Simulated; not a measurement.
Runs of the program on MnSe. It takes space group Fm-3m (No. 225, cubic). The conventional cell has a = 5.469 Å, b = 5.469 Å, c = 5.469 Å, α = 90.00°, β = 90.00°, γ = 90.00°. Se (site symmetry m-3m) has 6 Mn at 2.73 Å as nearest neighbours. Mn (site symmetry m-3m) is surrounded by 6 Se at 2.73 Å. The cell is a database's computed one.

```csv
task,level,U,gap on the mesh (eV),pressure (GPa),moment (μB)
density of states,PBEsol+U,Mn d U = 2 eV,(a),-1.5,4.99
band structure,LDA,-,-,(b),(c)
density of states,PBEsol+U,Mn d U = 8 eV,0.23,3.3,5.00
band structure,PBEsol,-,-,-6.2,4.69
density of states,PBEsol+U,Mn d U = 6 eV,0.20,1.9,5.00
```

Alike in all rows: potentials or basis all-electron LAPW, scalar-relativistic; spin collinear, ferromagnetic start; cell as given; k mesh 8 × 8 × 8; cutoff (eV) 232; smearing fermi-dirac 0.05 eV; basis error allowed 0.001 eV/atom.

Estimate the missing entries.

(a) none; (b) -9.2; (c) 4.65.

Caveats: a cell with one magnetic atom can't hold antiferromagnetic order, which such compounds often take; the magnetic state may not be the lowest (some runs); U is the effective U less J, on atomic orbitals that reach past the spheres (some runs); semilocal functionals often make such compounds metallic where correlation or magnetic order opens a gap, which also shifts bond lengths (some runs).

A k mesh can miss the band edges, and the runs leave out spin-orbit coupling on Se.

Not every run made on this cell is shown here.

Time and hardware: 5 timed runs behind this (inputs of 2 atoms) took 10 to 15 s of wall time each (median 12 s), on 2 threads of Arm Neoverse V2. Of these: LDA band structure, 13 s; PBEsol band structure, 15 s. Launch command: `dft run input.yaml --threads 2 --pin off --max-ram 6144MiB --backend cpu --events-out ev --progress --plain --runs-dir out`. This isn't a like-for-like benchmark. The hosts were shared with other jobs. The program was a development build.
